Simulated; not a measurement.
All cells below were computed with PBE (plane-wave PAW, no spin polarisation, atoms fixed as given).

**Question.** Which of them gave these results: gap on the mesh 0.28 eV, pressure 0.8 GPa, largest force 0.00 eV/Å, largest positive Bader charge +1.47 e?
A.
Mg2Ge (420 eV, 7×7×7 mesh on the cell that ran, as a rule the primitive one, gaussian 0.0275 eV)
```cif
data_structure
_symmetry_space_group_name_H-M 'Fm-3m'
_symmetry_Int_Tables_number 225
_cell_length_a 6.3886
_cell_length_b 6.3886
_cell_length_c 6.3886
_cell_angle_alpha 90.000
_cell_angle_beta 90.000
_cell_angle_gamma 90.000
_cell_volume 260.74
loop_
_atom_site_label
_atom_site_type_symbol
_atom_site_symmetry_multiplicity
_atom_site_Wyckoff_symbol
_atom_site_fract_x
_atom_site_fract_y
_atom_site_fract_z
_atom_site_occupancy
Ge1 Ge 4 a 0.00000 0.00000 0.00000 1
Mg1 Mg 8 c 0.25000 0.75000 0.75000 1
```
B.
ZrAu2 (420 eV, 8×8×8 mesh on the cell that ran, as a rule the primitive one, fermi-dirac 0.1 eV)
```cif
data_structure
_symmetry_space_group_name_H-M 'Fd-3m:1'
_symmetry_Int_Tables_number 227
_cell_length_a 7.8332
_cell_length_b 7.8332
_cell_length_c 7.8332
_cell_angle_alpha 90.000
_cell_angle_beta 90.000
_cell_angle_gamma 90.000
_cell_volume 480.64
loop_
_atom_site_label
_atom_site_type_symbol
_atom_site_symmetry_multiplicity
_atom_site_Wyckoff_symbol
_atom_site_fract_x
_atom_site_fract_y
_atom_site_fract_z
_atom_site_occupancy
Au1 Au 16 c 0.12500 0.12500 0.12500 1
Zr1 Zr 8 b 0.00000 0.00000 0.50000 1
```
C.
La3In (420 eV, 7×7×7 mesh on the cell that ran, as a rule the primitive one, fermi-dirac 0.1369 eV)
Space group Pm-3m (No. 221). a = 5.105 Å, b = 5.105 Å, c = 5.105 Å, α = 90.00°, β = 90.00°, γ = 90.00°
| atom | site | symmetry | x | y | z |
| --- | --- | --- | --- | --- | --- |
| La | 3c | 4/mm.m | 0.0000 | 0.5000 | 0.5000 |
| In | 1a | m-3m | 0.0000 | 0.0000 | 0.0000 |

**Answer.** A. The others gave ZrAu2: no gap, -2.5 GPa; La3In: no gap, -0.4 GPa.

Origins: Mg2Ge, a database entry at a rescaled volume; ZrAu2, a known structure type with other elements, at an estimated volume; La3In, a database entry at a rescaled volume. Caveats for one or more cells: many states at the Fermi level without spin polarisation, so a magnetic state may lie lower.

Run times: 3 timed runs behind this (inputs of 3 to 6 atoms) needed 22 to 53 s of wall time each, on one thread (processor not recorded). The program was a development build.
